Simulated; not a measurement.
Crystal: TiNi.

```
Ni Ti
1.0
     2.98807    0.00000    0.00000
     0.00000    2.98807    0.00000
     0.00000    0.00000    2.98807
Ni Ti
1 1
Direct
  0.00000 0.00000 0.00000
  0.50000 0.50000 0.50000
```

The cell comes from a database or a generator and needn't be the stable form of this composition.

Base run:

| Quantity | Value |
| --- | --- |
| Program | unnamed code |
| Functional | LDA |
| Potentials or basis | built-in PAW |
| Cutoff | 420 eV |
| Density cutoff | 1680 eV |
| k mesh | 9 × 9 × 9 |
| Occupations | fermi-dirac, width 0.05 eV |
| Spin | collinear spin, ferromagnetic start |
| Starting moments | [1.0, 1.0] μB |

Its results: band gap on the k mesh none (metal or under the smearing width); pressure -8.7 GPa; net moment 0.00 μB per cell.

Task: The run is repeated on the same cell with these changes: functional from LDA to r2SCAN; cutoff from 420 eV to 500 eV; density cutoff from 1680 eV to 2000 eV. What comes out?

Result: Band gap on the k mesh none (metal or under the smearing width); pressure 0.4 GPa; net moment 0.56 μB per cell; site moments Ni +0.20; Ti +0.27 μB.

Caveats: the PAW data sets come from PBE, with cores solved anew for the run's functional, which leaves a small shift of forces and pressure; the magnetic or orbital state may not be the lowest (some runs).

Not every run made on this cell is shown here.

Wall-clock times with 2 atoms in the input: LDA band structure, 1.6 s on 2 threads of AMD EPYC 9R45 (Zen 5); r2SCAN band structure, 8.4 s on 2 threads of Intel Xeon Platinum 8488C (Sapphire Rapids). The times give a sense of scale, and aren't a controlled comparison. The hosts were shared, and the program was a development build.
